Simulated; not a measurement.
# Two inputs for KAuF₄

Cell: an entry of the Crystallography Open Database (COD), atoms as given.

Space group I4/mcm (No. 140); a = 5.9900, c = 11.3800 Å.

```csv
site,Wyckoff,site symmetry,x,y,z
K,4a,422,0.0000,0.0000,0.2500
Au,4d,m.mm,0.0000,0.5000,0.0000
F,16l,..m,0.1670,0.6670,0.1180
```

One atom of each set is listed; the run and its k-mesh use a cell of 12 atoms with edges of 7.09, 7.09, 7.09 Å.

Reference run. Method: Kohn–Sham DFT, PBE, plane waves and PAW, scalar-relativistic, 420 eV cutoff, Γ-centred 5×5×5 k-points, Fermi–Dirac smearing 0.02 eV.

Problem. The input is changed as follows: `scf.mixing.preconditioner`: not typed → local_kerker; `basis.ecutwfc`: not typed → 450 eV. What happens to V_zz (10²¹ V/m²) and η?

Solution. 

```
site  V_zz reference  η reference  V_zz changed  η changed
   K           0.048         0.00         0.036       0.00
  Au           -30.8         0.12         -30.9       0.12
   F            22.7         0.04          22.8       0.04
```

The largest change of V_zz is on Au, from -30.8 to -30.9. SCF iterations: 7 and 6.

On the reference run: The values hang on the deposited positions: relaxing the atoms moves V_zz on K from 0.048 to 0.20. Spin–orbit coupling is left out, which by the program's warning shifts gradients at and beside heavy atoms such as Au by some per cent, and by up to a factor of two.

Run times: 3 timed runs behind this (inputs of 12 atoms) took 9.8 to 20 s of wall time each, on one thread of Intel Xeon 6975P-C (Granite Rapids). Launch command: `dft run input.yaml --threads 1 --pin off --max-ram 2560MiB --backend cpu --events-out ev --progress --plain --runs-dir out`. The hosts were shared, so the times are rough. The program was a development build.
